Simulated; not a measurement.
# BaAl4: properties at the relaxed cell, part 2 of 2

The task, for BaAl4: relax it again with other functionals.

DFT PBE, scalar-relativistic, plane waves, PAW. The steps go on from the part before. Steps at another level of theory say so in their titles or inputs.

## Step 4: Relaxing with PBE+D3(BJ)

input.yaml reads:

```yaml
crystal:
  lattice:
    - [-2.2847278896, 2.2847278896, 5.6649020682]
    - [2.2847278896, -2.2847278896, 5.6649020682]
    - [2.2847278896, 2.2847278896, -5.6649020682]
  atoms:
    - { symbol: Ba, position: [0.0, 0.0, 0.0] }
    - { symbol: Al, position: [0.25, 0.75, 0.5] }
    - { symbol: Al, position: [0.75, 0.25, 0.5] }
    - { symbol: Al, position: [0.381010432, 0.381010432, 0.0] }
    - { symbol: Al, position: [0.618989568, 0.618989568, 0.0] }
basis:
  ecutwfc: 420
kpoints:
  mp_grid: { grid: [12, 12, 12] }
hamiltonian:
  xc: pbe
  dispersion: d3bj
scf:
  occupations: { method: gaussian, width: 0.1 }
output:
  forces: true
  stress: true
  eigenvalues: true
relax:
  adjacent_minimum: "off"
  f_tol: 0.005
  max_steps: 50
  cell: { stress_tol: 0.05 }
```

On the command line:

```bash
$ dft run input.yaml --threads 2 --pin off --max-ram 5120MiB --backend cpu --events-out ev --progress --plain --runs-dir out
```

Output:

```text
Warning: RAYON_NUM_THREADS=2 ignored (pool sized by the plan → 2); use --threads N
basis.fft_grid_basis auto: the FFT boxes are laid along the combinations [[1, 0, 1], [0, 1, 1], [0, 0, 1]] of the cell's own vectors, 4.569, 4.569 and 6.522 Å long. The dense box has 32×32×45 points. Along the cell's own vectors, as sized, it would have 45×45×45, 1.98 times as many. Of the 16 symmetry operations that the crystal satisfies within crystal.symmetry.tolerance (time reversal apart; of a slab, those that keep its plane) the dense box along the cell's own vectors carries 16, and the one as laid loses 12 of those. basis.fft_grid_basis: typed keeps the cell's own vectors: state it where this run's energies or levels are differenced outside the engine with another run's, or held beside a run that keeps those vectors.
Engine: dft, aarch64-unknown-linux-gnu
Pseudopotentials: kind: paw
Pseudopotential: Ba, paw, valence charge 10, recommended cutoff 420 eV (normal), Ba.paw
Pseudopotential: Al, paw, valence charge 3, recommended cutoff 420 eV (normal), Al.paw
Functional definition: PBE
  parameter kappa = 0.804
  parameter beta = 0.06672455060314922
  exchange = pbe_x(kappa = kappa, mu = beta*pi^2/3)
  correlation = pbe_c(beta = beta)
Crystal: 5 atoms, lattice volume = 118.283 Å³
Basis set: ecut = 420 eV, 2339 PW (Γ), FFT grids on a1+a3, a2+a3, a3, exchange–correlation on 64×64×90 points (8 copies of the dense FFT grid, shifted against one another)
Bands: 16, of which v1, the nominal top of the filled ones, is band 11 counted from 1 (10 counted from 0)
Symmetry: 16 space group operations
Space group: I4/mmm (ITA 139), of the structure as read, at distance tolerance 4.9e-5 Å
k-points: 163 of 1728
Non-local potential: Ba, projectors of the file, l = 0: 3, l = 1: 2, l = 2: 2, l = 3: 2
Non-local potential: Al, projectors of the file, l = 0: 2, l = 1: 2, l = 2: 1
PAW form: soft (Blöchl's): semilocal exchange-correlation on the pseudo side does not see the compensation charge
PAW one-centre angular grid: Ba, 194 points (default); XC on 64 Gauss nodes
PAW one-centre angular grid: Al, 110 points (default); XC on 64 Gauss nodes
Initial density: superposition of atomic densities (neutral atoms: chi_scale 0, normalization atom), corrected by the library's trained network
Initial wavefunctions: pseudopotential atomic-orbital guess
Functional: x = pbe(κ = 0.804, μ = 0.2195149727645171), c = pbe(β = 0.06672455060314922)
SCF iter   1: F=—  HF=-8102.238254 eV  |F-HF|=—  |Δ(HF+E_count)|=         —  Δρ=1.21e-3  dr2=3.54e-3  ethr=1.77e-3  ⟨swp⟩=7.8  Hψ=18948  notcnv=0
preconditioner: auto → Kerker (q_TF=auto, 2.061 Å⁻¹)  [metal: Δε(μ)=0.006 eV  Ē_g=8.307 eV  σ=0.100 eV  W_gap=0.03  n_scr=14 (ndim 8)  ℏωp=15.3 eV  f_vac=0.000  D(μ)=1.15/eV (n_scr^D=2)]
SCF iter   2: F=—  HF=-8102.237710 eV  |F-HF|=—  |Δ(HF+E_count)|=   5.43e-4  Δρ=7.39e-4  dr2=1.20e-3  ethr=1.61e-5  ⟨swp⟩=2.0  Hψ=4691  notcnv=0  defer=1
SCF iter   3: F=—  HF=-8102.237503 eV  |F-HF|=—  |Δ(HF+E_count)|=   2.07e-4  Δρ=1.86e-4  dr2=8.56e-5  ethr=5.45e-6  ⟨swp⟩=2.5  Hψ=3579  notcnv=0  defer=1
SCF iter   4: F=—  HF=-8102.237485 eV  |F-HF|=—  |Δ(HF+E_count)|=   1.76e-5  Δρ=6.67e-5  dr2=8.62e-6  ethr=3.89e-7  ⟨swp⟩=2.6  Hψ=3615  notcnv=0  defer=1
SCF iter   5: F=—  HF=-8102.237485 eV  |F-HF|=—  |Δ(HF+E_count)|=   3.51e-7  Δρ=1.22e-5  dr2=3.77e-7  ethr=3.92e-8  ⟨swp⟩=2.9  Hψ=4065  notcnv=0  defer=1
SCF iter   6: F=-8102.237485 eV  HF=-8102.237485 eV  |F-HF|=8.41e-10  |Δ(HF+E_count)|=   4.14e-8  Δρ=2.55e-6  dr2=7.59e-9  ethr=4.55e-10  ⟨swp⟩=7.2  Hψ=13756  notcnv=0
SCF 1 converged in 6 iterations: F = -8102.237485 eV  dr2 = 7.59e-9
relax step   1: F+E_penalty+E_count = -8102.23748498 eV  Δ(F+E_penalty+E_count) = +0.000e0 eV  max|allowed force component| = 1.933e-3 eV/Å  Δτ_max = 0.0000 Å  P = -1.986 GPa  Ω = 118.283 Å³  (6 SCF iters, dr2 threshold 1.00e-7 eV, accepted)
Crystal: 5 atoms, lattice volume = 113.020 Å³
Basis set: ecut = 420 eV, 2219 PW (Γ), FFT grids on a1+a3, a2+a3, a3, exchange–correlation on 64×64×90 points (8 copies of the dense FFT grid, shifted against one another)
Initial density: handed on by an earlier stage of this run
Initial wavefunctions: those handed on with the density
iter 1 solved again at ethr=2.31e-5 eV; its pass at ethr=3.10e-3 eV (dr2=5.09e-3 eV) is discarded
SCF iter   1: F=—  HF=-8102.268479 eV  |F-HF|=—  |Δ(HF+E_count)|=         —  Δρ=1.22e-3  dr2=5.04e-3  ethr=2.31e-5  ⟨swp⟩=1.0  Hψ=19499  notcnv=0
preconditioner: auto → Kerker (q_TF=auto, 2.077 Å⁻¹)  [metal: Δε(μ)=0.002 eV  Ē_g=8.398 eV  σ=0.100 eV  W_gap=0.01  n_scr=14 (ndim 8)  ℏωp=15.6 eV  f_vac=0.000  D(μ)=1.10/eV (n_scr^D=2)]
SCF iter   2: F=—  HF=-8102.267340 eV  |F-HF|=—  |Δ(HF+E_count)|=   1.14e-3  Δρ=7.80e-4  dr2=1.99e-3  ethr=2.29e-5  ⟨swp⟩=1.0  Hψ=2608  notcnv=0
SCF iter   3: F=—  HF=-8102.266727 eV  |F-HF|=—  |Δ(HF+E_count)|=   6.12e-4  Δρ=1.13e-4  dr2=2.10e-5  ethr=9.04e-6  ⟨swp⟩=2.3  Hψ=3352  notcnv=0
SCF iter   4: F=—  HF=-8102.266720 eV  |F-HF|=—  |Δ(HF+E_count)|=   7.37e-6  Δρ=2.55e-5  dr2=1.03e-6  ethr=9.55e-8  ⟨swp⟩=2.4  Hψ=3999  notcnv=0
SCF iter   5: F=-8102.266720 eV  HF=-8102.266720 eV  |F-HF|=6.81e-9  |Δ(HF+E_count)|=   8.99e-8  Δρ=4.74e-6  dr2=4.57e-8  ethr=2.27e-9  ⟨swp⟩=6.1  Hψ=13866  notcnv=0
SCF 2 converged in 5 iterations: F = -8102.266720 eV  dr2 = 4.57e-8
relax step   2: F+E_penalty+E_count = -8102.26672019 eV  Δ(F+E_penalty+E_count) = -2.924e-2 eV  max|allowed force component| = 6.025e-3 eV/Å  Δτ_max = 0.0087 Å  P = +0.361 GPa  Ω = 113.020 Å³  energy of the carried Pulay correction = +1.207e-3 eV  (5 SCF iters, dr2 threshold 5.00e-7 eV, accepted)
Crystal: 5 atoms, lattice volume = 113.820 Å³
Basis set: ecut = 420 eV, 2235 PW (Γ), FFT grids on a1+a3, a2+a3, a3, exchange–correlation on 64×64×90 points (8 copies of the dense FFT grid, shifted against one another)
iter 1 solved again at ethr=6.22e-7 eV; its pass at ethr=3.10e-3 eV (dr2=1.37e-4 eV) is discarded
SCF iter   1: F=—  HF=-8102.267504 eV  |F-HF|=—  |Δ(HF+E_count)|=         —  Δρ=2.15e-4  dr2=1.57e-4  ethr=6.22e-7  ⟨swp⟩=2.0  Hψ=18669  notcnv=0
preconditioner: auto → Kerker (q_TF=auto, 2.075 Å⁻¹)  [metal: Δε(μ)=0.013 eV  Ē_g=8.386 eV  σ=0.100 eV  W_gap=0.07  n_scr=14 (ndim 8)  ℏωp=15.6 eV  f_vac=0.000  D(μ)=1.09/eV (n_scr^D=2)]
SCF iter   2: F=—  HF=-8102.267462 eV  |F-HF|=—  |Δ(HF+E_count)|=   4.13e-5  Δρ=1.35e-4  dr2=6.02e-5  ethr=6.22e-7  ⟨swp⟩=1.0  Hψ=2608  notcnv=0
SCF iter   3: F=—  HF=-8102.267444 eV  |F-HF|=—  |Δ(HF+E_count)|=   1.80e-5  Δρ=1.95e-5  dr2=8.13e-7  ethr=2.73e-7  ⟨swp⟩=2.4  Hψ=3385  notcnv=0
SCF iter   4: F=-8102.267444 eV  HF=-8102.267444 eV  |F-HF|=2.93e-9  |Δ(HF+E_count)|=   1.46e-7  Δρ=4.44e-6  dr2=3.31e-8  ethr=1.80e-9  ⟨swp⟩=5.6  Hψ=13138  notcnv=0
SCF 3 converged in 4 iterations: F = -8102.267444 eV  dr2 = 3.31e-8
relax step   3: F+E_penalty+E_count = -8102.26744427 eV  Δ(F+E_penalty+E_count) = -7.241e-4 eV  max|allowed force component| = 4.015e-3 eV/Å  Δτ_max = 0.0024 Å  P = -0.021 GPa  Ω = 113.820 Å³  energy of the carried Pulay correction = +1.021e-3 eV  (4 SCF iters, dr2 threshold 3.96e-7 eV, accepted)
Initial wavefunctions: pseudopotential atomic-orbital guess (no wavefunctions were taken with the density)
iter 1 solved again at ethr=5.38e-7 eV; its pass at ethr=3.10e-3 eV (dr2=1.18e-4 eV) is discarded
SCF iter   1: F=—  HF=-8102.266639 eV  |F-HF|=—  |Δ(HF+E_count)|=         —  Δρ=2.21e-5  dr2=1.03e-7  ethr=5.38e-7  ⟨swp⟩=2.9  Hψ=25385  notcnv=0
eigensolver tolerance schedule: the retry pair's looser diagonalisation over-reported the residual by 1149.38 of it (diagonalisation noise at 0.25 of the residual, at the tolerance the schedule requests for it); recorded, not acted on — ethr = c·dr2/N_el stays at c = 1.0e-1
preconditioner: auto → Kerker (q_TF=auto, 2.075 Å⁻¹)  [metal: Δε(μ)=0.013 eV  Ē_g=8.386 eV  σ=0.100 eV  W_gap=0.07  n_scr=14 (ndim 8)  ℏωp=15.6 eV  f_vac=0.000  D(μ)=1.10/eV (n_scr^D=2)]
SCF iter   2: F=—  HF=-8102.266630 eV  |F-HF|=—  |Δ(HF+E_count)|=   8.80e-6  Δρ=1.17e-5  dr2=2.71e-8  ethr=4.68e-10  ⟨swp⟩=2.1  Hψ=4439  notcnv=0
SCF iter   3: F=—  HF=-8102.266631 eV  |F-HF|=—  |Δ(HF+E_count)|=   2.61e-7  Δρ=1.24e-6  dr2=1.90e-9  ethr=1.23e-10  ⟨swp⟩=2.0  Hψ=3754  notcnv=0
SCF iter   4: F=—  HF=-8102.266631 eV  |F-HF|=—  |Δ(HF+E_count)|=   1.14e-9  Δρ=3.62e-7  dr2=2.58e-10  ethr=8.63e-12  ⟨swp⟩=2.1  Hψ=4135  notcnv=0
SCF iter   5: F=-8102.266631 eV  HF=-8102.266631 eV  |F-HF|=4.55e-12  |Δ(HF+E_count)|=  5.91e-11  Δρ=6.67e-8  dr2=1.08e-11  ethr=1.00e-12  ⟨swp⟩=4.8  Hψ=10197  notcnv=0
SCF 4 converged in 5 iterations: F = -8102.266631 eV  dr2 = 1.08e-11
relax step   4: F+E_penalty+E_count = -8102.26663057 eV  Δ(F+E_penalty+E_count) = +8.137e-4 eV  max|allowed force component| = 3.927e-3 eV/Å  Δτ_max = 0.0000 Å  P = -0.035 GPa  Ω = 113.820 Å³  stress off target by 3.73e-2 GPa  SCF on the basis re-selected at this cell (its energy is not comparable with the rows above)  (5 SCF iters)
basis re-selected at this cell: Δ(F+E_penalty+E_count) = +8.137e-4 eV, ΔP = -0.014 GPa vs the last step (what re-selecting the basis moved, of the pressure what is left beyond the Pulay correction that the steps carried, after the strain that the cell walked since its last selection, with what the two solves' SCF thresholds leave and, on support functions, any second-order correction that the steps lacked; it is no measure of the basis error at this ecutwfc). This SCF's stress stands 3.73e-2 GPa from its target on what of the cell is left free (relax.cell.stress_tol is 5.00e-2 GPa) and its largest allowed force component is 3.93e-3 eV/Å (relax.f_tol is 5.00e-3 eV/Å): within both
SCF converged after 5 iterations
Free energy (F): -8102.266631 eV
Harris-Foulkes:  -8102.266631 eV  (|F-HF|=4.55e-12)
Internal energy: -8102.261155 eV  (E = F + TS)
E sigma→0 (E₀):  -8102.263893 eV
Entropy (-TS):   -0.005475 eV (-1.095 meV/atom)
Fermi energy:    7.651361 eV
--- Per-component energies (eV) ---
  E_band       = -14.187313
  E_kinetic    = 258.003067
  E_local      = -286.380551  (includes V_loc(G=0)·N_el)
  E_nonlocal   = 100.019401
  E_hartree    = 107.669177
  E_xc         = -325.925502
  E_vxc        = -250.112667  (∫ρ·V_xc dr)
  E_paw        = -7095.930778  (= ΣΔE_a)
  E_vpaw       = -51.054909  (= ΣTr[D̂ρ^β])
  E_aug_tail   = -0.000010  (compensation charges beyond the density's cutoff)
  E_ewald      = -858.224068
  E_disp       = -1.491890  (pairwise vdW)
  E_smearing   = -0.005475  (= −TS)
  E_closure    = 0.000000  (closes the sum)
  Σ components = -8102.266631   (vs F -8102.266631, Δ=0.00e0)
--- Forces (eV/Å), atoms counted from 1 ---
  atom   1  Ba     0.00000000     0.00000000    -0.00000000
  atom   2  Al    -0.00000000    -0.00000000     0.00000000
  atom   3  Al     0.00000000    -0.00000000     0.00000000
  atom   4  Al     0.00000000     0.00000000     0.00392713
  atom   5  Al     0.00000000     0.00000000    -0.00392713
  max |Σ_I F_I| component: 1.21e-17 eV/Å
--- Stress (GPa, compression-positive) ---
       -0.037267       0.000000       0.000000
        0.000000      -0.037267      -0.000000
       -0.000000       0.000000      -0.031048
  P = ⅓ Tr σ = -0.0352 GPa (-0.352 kbar)
--- Band table (eV; the first three rows and the last of 163) ---
  k-point 0: bands = ["-19.8551", "-5.3174", "-5.0931", "-5.0931", "-1.3175", "3.4826", "3.5640", "5.3612", "5.3612", "6.1132", "7.1025", "8.3764", "8.3764", "8.7311", "10.6442", "11.6918"]
  k-point 1: bands = ["-19.8529", "-5.3102", "-5.1280", "-5.1128", "-1.1909", "3.3356", "3.6638", "4.6136", "5.4896", "6.9118", "7.0404", "7.6914", "8.7656", "8.8712", "10.8457", "11.8280"]
  k-point 2: bands = ["-19.8470", "-5.2912", "-5.2101", "-5.1662", "-0.8354", "3.0503", "3.7645", "3.8590", "5.6842", "6.6270", "6.6517", "8.4259", "9.3440", "9.6263", "10.1640", "11.1816"]
  k-point 162: bands = ["-19.8543", "-5.4461", "-5.0991", "-5.0991", "-0.4290", "1.0867", "5.4167", "5.6269", "5.6269", "7.2244", "7.4841", "8.5729", "8.5729", "9.4034", "9.5036", "10.3223"]
--- Relaxed structure (3 steps of the walk, 3 accepted, 1 SCFs on fresh bases) ---
  F+E_penalty+E_count = -8102.26663057 eV   max|allowed force component| = 3.927e-3 eV/Å   (the final SCF, on the basis selected at the relaxed cell)
  cell:  # Å, volume = 113.8198 Å³
    - [-2.2519162925434792, 2.2519162925434792, 5.611170008401004]
    - [2.2519162925434792, -2.2519162925434792, 5.611170008401004]
    - [2.2519162925434792, 2.2519162925434792, -5.611170008401004]
  atoms:
    - { symbol: Ba, position: [-3.0622302999988293e-20, -3.062230299998825e-20, 4.030393548622382e-35] }
    - { symbol: Al, position: [0.25, 0.75, 0.5] }
    - { symbol: Al, position: [0.75, 0.25, 0.5] }
    - { symbol: Al, position: [0.3815686616617495, 0.3815686616617495, -2.3576485137366226e-35] }
    - { symbol: Al, position: [0.6184313383382506, 0.6184313383382506, -1.6990874763800244e-35] }
```

Wall time 32 s (2 threads of Arm Neoverse V2, shared host); peak memory 0.58 GiB.

Step by step:

```
step  energy from step 1 (eV/cell)  largest force component (eV/Å)  pressure (GPa)  volume (Å³)
   1                        0.0000                          0.0019           -1.99       118.28
   2                       -0.0292                          0.0060            0.36       113.02
   3                       -0.0300                          0.0040           -0.02       113.82
   4                       -0.0291                          0.0039           -0.04       113.82
```

Step 1 is the start. Step 4 repeats the geometry before it on a plane-wave basis chosen anew for that cell, so its energy need not be comparable with the rows above.

Lengths and angles in the start's conventional setting:

|  | before | after | change |
| --- | --- | --- | --- |
| a (Å) | 4.569 | 4.504 | -1.4 % |
| b (Å) | 4.569 | 4.504 | -1.4 % |
| c (Å) | 11.330 | 11.222 | -0.9 % |
| volume (Å³/atom) | 23.66 | 22.76 | -3.8 % |
| shortest distance (Å) | 2.696 | 2.658 | -1.4 % |
| space group (0.01 Å) | I4/mmm | I4/mmm | same |

The run keeps the 16 symmetry operations of the start, so it could not have lowered the symmetry.

## Step 5: One structure, several functionals

Lengths are those of the vectors of the cell that was run.

```csv
functional,a (Å),b (Å),c (Å),volume (Å³/atom),against the listed cell,gap on the mesh (eV)
PBE,6.522,6.522,6.522,23.66,+0.0 %,0.00
LDA,6.409,6.409,6.409,22.33,-5.6 %,0.00
PBE+D3(BJ),6.452,6.452,6.452,22.76,-3.7 %,0.00
```

## Step 6: Results

The summary covers parts 1 to 2.

```
                                                                                                                                  quantity         value
step 3, run with basis.precision f64, preconditioner kerker, eigensolver.kind davidson, accuracy medium, ecutwfc left out (against step 2)  0.0 meV/atom
```

In words: The volumes rise in the order LDA, PBE+D3(BJ), PBE, over 5.9 %.
